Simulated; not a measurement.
**CrSe2 (C2/m): the volume from the results**

The reference geometry is a structure from the Materials Project; nothing is relaxed.

Settings: LDA, 11×11×3 k mesh, Fermi–Dirac smearing of 0.1 eV. PAW means the program on its default frozen-core files. Site moments are integrated in spheres about the atoms.

The input and its command:

```yaml
crystal:
  lattice:
    - [2.9961682516, -1.72888699, 0.0]
    - [2.9961682516, 1.72888699, 0.0]
    - [-0.9536958509, 0.0, 11.7376397644]
  atoms:
    - { symbol: Cr, position: [0.0, 0.0, 0.0], spin: 3.0 }
    - { symbol: Se, position: [0.68672526, 0.68672526, 0.12704565] }
    - { symbol: Se, position: [0.31327474, 0.31327474, 0.87295435] }
magnetization:
  spin_polarized: true
kpoints:
  mp_grid: { grid: [11, 11, 3] }
scf:
  occupations: { method: fermi_dirac, width: 0.1 }
  lower_state_search: "off"
hamiltonian:
  xc: lda
  pseudopotentials: { kind: paw }
output:
  forces: true
  stress: true
  eigenvalues: true
  populations: true
```

Command: `dft run input.yaml --threads 2 --pin off --max-ram 6144MiB --backend cpu --events-out ev --progress --plain --runs-dir out`

The cell is scaled evenly, and every run starts from the same moments. Some of the runs:

| V/V₀ | cell moment (μB) | largest site moment (μB) | F − F(V₀) (meV/atom) | pressure (GPa) |
| --- | --- | --- | --- | --- |
| 0.7 | 0.00 | 0.00 | 342 | 20.0 |
| 0.94 | 2.08 | 2.12 | -35 | -1.1 |
| 1 | 2.12 | 2.26 | 0 | -3.4 |

Problem. Another run of the series gave cell moment (μB) = 0.00, largest site moment (μB) = 0.00, F − F(V₀) (meV/atom) = 116, pressure (GPa) = 10.4. At which V/V₀ was it made?
A. 1.12
B. 1.2
C. 0.76
D. 0.88
E. 1.06
F. 0.82

Solution. C. V/V₀ = 0.76.

Problem. Another run of the series gave cell moment (μB) = 1.88, largest site moment (μB) = 1.86, F − F(V₀) (meV/atom) = -29, pressure (GPa) = 1.9. At which V/V₀ was it made?
A. 0.82
B. 0.88
C. 1.06
D. 1.2
E. 0.76
F. 1.12

Solution. B. V/V₀ = 0.88.

The whole series:

```tsv
V/V₀	cell moment (μB)	largest site moment (μB)	F − F(V₀) (meV/atom)	pressure (GPa)
0.7	0.00	0.00	342	20.0
0.76	0.00	0.00	116	10.4
0.82	0.00	0.00	12	3.8
0.88	1.88	1.86	-29	1.9
0.94	2.08	2.12	-35	-1.1
1	2.12	2.26	0	-3.4
1.06	2.15	2.37	65	-5.1
1.12	2.17	2.48	152	-6.2
1.2	2.19	2.62	288	-7.2
```

The PAW files were made with PBE; the program remakes their cores once for the run's functional and then keeps them frozen. Under strong compression frozen cores are worth checking against an all-electron run. The runs typed with the search for lower states off end where their start leads. These are results for the start and cell typed. The real compound can order otherwise, in a larger cell, or not at all, since semilocal functionals at zero temperature often overstate magnetism.

Cost: 9 timed runs behind this (inputs of 3 atoms) took 17 to 37 s of wall time each (median 24 s), on 2 threads of Intel Xeon Platinum 8488C (Sapphire Rapids). The hosts were shared, so the times are rough. The program was a development build.
